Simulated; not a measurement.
The system is Al2O3.

```xyz
10
Lattice="4.8356 -2.7522 0.0000 4.8356 2.7522 0.0000 0.0000 0.0000 4.9245" Properties=species:S:1:pos:R:3 pbc="T T T"
Al    1.6262    0.8834    4.5885
Al    8.0449    0.8834    4.5885
Al    1.6262   -0.8834    2.1263
Al    8.0449   -0.8834    2.1263
O     4.8356    1.5462    2.4088
O     2.1384    0.6608    2.8933
O     7.5327    0.6608    2.8933
O     2.1384   -0.6608    0.4310
O     7.5327   -0.6608    0.4310
O     4.8356   -1.5462    4.8711
```

Measurements of this composition are mostly on another form, of space group No. 167.

Below is the output of the program for this cell. Logs are shortened: lines on timing, memory, paths and dates and some standing lists are left out, and cuts for length are marked.

```text
Warning: RAYON_NUM_THREADS=4 ignored (pool sized by the plan → 4); use --threads N
Engine: dft, aarch64-unknown-linux-gnu
Pseudopotentials: kind: paw
Pseudopotential: Al, paw, valence charge 3, recommended cutoff 420 eV (normal), Al.paw
Pseudopotential: O, paw, valence charge 6, recommended cutoff 420 eV (normal), O.paw
Functional definition: PBE
  parameter kappa = 0.804
  parameter beta = 0.06672455060314922
  exchange = pbe_x(kappa = kappa, mu = beta*pi^2/3)
  correlation = pbe_c(beta = beta)
Crystal: 10 atoms, lattice volume = 131.074 Å³
Basis set: ecut = 420 eV, 2557 PW (Γ), exchange–correlation on 80×80×72 points (8 copies of the dense FFT grid, shifted against one another)
Bands: 34, of which v1, the nominal top of the filled ones, is band 24 counted from 1 (23 counted from 0)
Symmetry: 4 space group operations
Space group: Cmc21 (ITA 36), of the structure as read, at distance tolerance 5.1e-5 Å
k-points: 186 of 1000 (time reversal used)
Non-local potential: Al, projectors of the file, l = 0: 2, l = 1: 2, l = 2: 1
Non-local potential: O, projectors of the file, l = 0: 2, l = 1: 2, l = 2: 1
PAW form: soft (Blöchl's): semilocal exchange-correlation on the pseudo side does not see the compensation charge
PAW one-centre angular grid: Al, 110 points (default); XC on 64 Gauss nodes
PAW one-centre angular grid: O, 110 points (default); XC on 64 Gauss nodes
Initial density: superposition of atomic densities (neutral atoms: chi_scale 0, normalization atom), corrected by the library's trained network
Initial wavefunctions: pseudopotential atomic-orbital guess
Functional: x = pbe(κ = 0.804, μ = 0.2195149727645171), c = pbe(β = 0.06672455060314922)
SCF iter   1: F=—  HF=-5569.102150 eV  |F-HF|=—  |Δ(HF+E_count)|=         —  Δρ=1.40e-3  dr2=1.55e-3  ethr=1.77e-3  ⟨swp⟩=6.7  Hψ=32692  notcnv=0  defer=146
preconditioner: auto → Resta (q_TF=auto, 2.308 Å⁻¹)  ε∞=3.1  [insulator: Δε(μ)=4.372 eV  Ē_g=15.572 eV  σ=0.050 eV  W_gap=1.00  n_scr=26 (ndim 8)  ℏωp=22.5 eV  f_vac=0.123  D(μ)=0.00/eV (n_scr^D=0)  ε∞_Penn≈3.1]
SCF iter   2: F=—  HF=-5569.103631 eV  |F-HF|=—  |Δ(HF+E_count)|=   1.48e-3  Δρ=7.28e-4  dr2=5.46e-4  ethr=3.23e-6  ⟨swp⟩=2.0  Hψ=11201  notcnv=0  defer=293
SCF iter   3: F=—  HF=-5569.104275 eV  |F-HF|=—  |Δ(HF+E_count)|=   6.43e-4  Δρ=3.58e-4  dr2=1.67e-4  ethr=1.14e-6  ⟨swp⟩=2.9  Hψ=9782  notcnv=0  defer=169
automatic band count: iteration 3 solves 33 bands in place of 34: the levels show a gap, and the empty bands left out lie too high to hold charge; the band table lists the bands solved (type scf.n_extra_bands for more)
SCF iter   4: F=—  HF=-5569.104574 eV  |F-HF|=—  |Δ(HF+E_count)|=   2.99e-4  Δρ=8.73e-5  dr2=8.63e-6  ethr=3.48e-7  ⟨swp⟩=2.0  Hψ=9402  notcnv=0  defer=169
SCF iter   5: F=—  HF=-5569.104618 eV  |F-HF|=—  |Δ(HF+E_count)|=   4.45e-5  Δρ=1.63e-5  dr2=5.84e-7  ethr=1.80e-8  ⟨swp⟩=2.0  Hψ=9241  notcnv=0  defer=169
SCF iter   6: F=—  HF=-5569.104619 eV  |F-HF|=—  |Δ(HF+E_count)|=   8.77e-7  Δρ=1.86e-5  dr2=3.33e-7  ethr=2.08e-10  ⟨swp⟩=10.9  Hψ=30204  notcnv=0
SCF iter   7: F=-5569.104619 eV  HF=-5569.104619 eV  |F-HF|=4.83e-9  |Δ(HF+E_count)|=   7.56e-8  Δρ=4.05e-6  dr2=1.71e-8  ethr=2.08e-10  ⟨swp⟩=3.0  Hψ=24854  notcnv=0
SCF 1 converged in 7 iterations: F = -5569.104619 eV  dr2 = 1.71e-8
  greatest PAW one-centre occupation: 0.861 electrons in one spin orbital (limit 2), on the O atom at site 9 (counted from 0), in its partial waves of l = 0
SCF converged after 7 iterations
Free energy (F): -5569.104619 eV
Harris-Foulkes:  -5569.104619 eV  (|F-HF|=4.83e-9)
Internal energy: -5569.104619 eV  (E = F + TS)
E sigma→0 (E₀):  -5569.104619 eV
Fermi energy:    5.016155 eV
--- Per-component energies (eV) ---
  E_band       = -175.517411
  E_kinetic    = 1171.818743
  E_local      = -2956.762989  (includes V_loc(G=0)·N_el)
  E_nonlocal   = 328.678910
  E_hartree    = 1102.449732
  E_xc         = -608.089251
  E_vxc        = -688.775174  (∫ρ·V_xc dr)
  E_paw        = -2823.904982  (= ΣΔE_a)
  E_vpaw       = -235.394698  (= ΣTr[D̂ρ^β])
  E_aug_tail   = 0.015194  (compensation charges beyond the density's cutoff)
  E_ewald      = -1783.309977
  E_smearing   = -0.000000  (= −TS)
  E_closure    = 0.000000  (closes the sum)
  Σ components = -5569.104619   (vs F -5569.104619, Δ=0.00e0)
--- Forces (eV/Å), atoms counted from 1 ---
  atom   1  Al    -0.08094773     0.02572705    -0.02538916
  atom   2  Al     0.08094773     0.02572705    -0.02538916
  atom   3  Al    -0.08094773    -0.02572705    -0.02538916
  atom   4  Al     0.08094773    -0.02572705    -0.02538916
  atom   5  O      0.00000000    -0.13980568     0.09991704
  atom   6  O     -0.00124313     0.01074040    -0.02456888
  atom   7  O      0.00124313     0.01074040    -0.02456888
  atom   8  O     -0.00124313    -0.01074040    -0.02456888
  atom   9  O      0.00124313    -0.01074040    -0.02456888
  atom  10  O      0.00000000     0.13980568     0.09991704
  max |Σ_I F_I| component: 1.92e-6 eV/Å
--- Stress (GPa, compression-positive) ---
        4.614352       0.000000       0.000000
        0.000000       4.539558       0.000000
        0.000000       0.000000       4.697943
  P = ⅓ Tr σ = 4.6173 GPa (46.173 kbar)
--- Band table (eV; the first three rows and the last of 186) ---
  k-point 0: bands = ["-15.8984", "-14.7706", "-14.7440", "-14.6319", "-13.0593", "-13.0267", "-3.3864", "-3.1201", "-3.1098", "-1.8251", "-1.4818", "-1.3074", "-0.3927", "-0.3730", "-0.1967", "0.1973", "1.0073", "1.0478", "1.1878", "1.2905", "1.8724", "2.2493", "2.6782", "2.7207", "7.0728", "11.4078", "11.5725", "11.8907", "12.0697", "12.2634", "12.7675", "12.8408", "13.1083"]
  k-point 1: bands = ["-15.8743", "-14.7780", "-14.7662", "-14.6342", "-13.0576", "-13.0261", "-3.3076", "-3.1885", "-3.1797", "-1.7848", "-1.3681", "-1.2938", "-0.4009", "-0.3352", "-0.2363", "0.1239", "1.0180", "1.0456", "1.1599", "1.2401", "1.9141", "2.2428", "2.6701", "2.7096", "7.2169", "11.4642", "11.5148", "11.7732", "11.9319", "12.3425", "12.6182", "12.7139", "13.1417"]
  k-point 2: bands = ["-15.8035", "-14.8743", "-14.7536", "-14.6412", "-13.0530", "-13.0250", "-3.3579", "-3.3218", "-3.0775", "-1.6772", "-1.2570", "-1.1111", "-0.4774", "-0.3351", "-0.1986", "-0.1057", "1.0429", "1.0453", "1.0962", "1.1271", "2.0153", "2.2383", "2.6513", "2.6787", "7.6091", "11.2582", "11.4820", "11.5851", "11.7461", "12.1934", "12.4411", "12.6984", "13.0454"]
  k-point 185: bands = ["-15.3140", "-15.3140", "-14.7074", "-14.7074", "-13.1190", "-13.1190", "-3.3052", "-3.3052", "-2.0150", "-2.0150", "-0.8614", "-0.8614", "-0.5442", "-0.5442", "-0.2602", "-0.2602", "0.3628", "0.3628", "1.3599", "1.3599", "1.9955", "1.9955", "2.4903", "2.4903", "10.4571", "10.4571", "10.8602", "10.8602", "11.3221", "11.3221", "12.6443", "12.6443", "13.8430"]
```

What input gives this log?

Single point with PBE, no spin polarisation. The files as run (others can give the same):

input.yaml
```yaml
crystal:
  lattice:
    - [4.83555843, -2.75216853, 0.0]
    - [4.83555843, 2.75216853, 0.0]
    - [0.0, 0.0, 4.92453293]
  atoms:
    - { symbol: Al, position: [0.00767102, 0.32863678, 0.93177223] }
    - { symbol: Al, position: [0.67136322, 0.99232898, 0.93177223] }
    - { symbol: Al, position: [0.32863678, 0.00767102, 0.43177223] }
    - { symbol: Al, position: [0.99232898, 0.67136322, 0.43177223] }
    - { symbol: O, position: [0.21910179, 0.78089821, 0.4891512] }
    - { symbol: O, position: [0.10106287, 0.34116399, 0.58752217] }
    - { symbol: O, position: [0.65883601, 0.89893713, 0.58752217] }
    - { symbol: O, position: [0.34116399, 0.10106287, 0.08752217] }
    - { symbol: O, position: [0.89893713, 0.65883601, 0.08752217] }
    - { symbol: O, position: [0.78089821, 0.21910179, 0.9891512] }
hamiltonian:
  xc: pbe
  pseudopotentials: { kind: paw }
kpoints:
  mp_grid: { grid: [10, 10, 10] }
scf:
  occupations: { method: fermi_dirac, width: 0.05 }
output:
  forces: true
  stress: true
  eigenvalues: true
```

Potentials or basis: built-in PAW.
Launch:
```sh
$ dft run input.yaml --threads 4 --pin off --max-ram 11264MiB --backend cpu --events-out ev --progress --plain --runs-dir out
```

Caveat: the pressure holds a Pulay correction of +0.5 GPa for the finite cutoff.

Timing: the PBE single point behind this (10 atoms in its input) took 22 s (wall time) on 4 threads of Arm Neoverse V1, with a peak memory of 0.83 GiB. The host was shared, and the program was a development build.
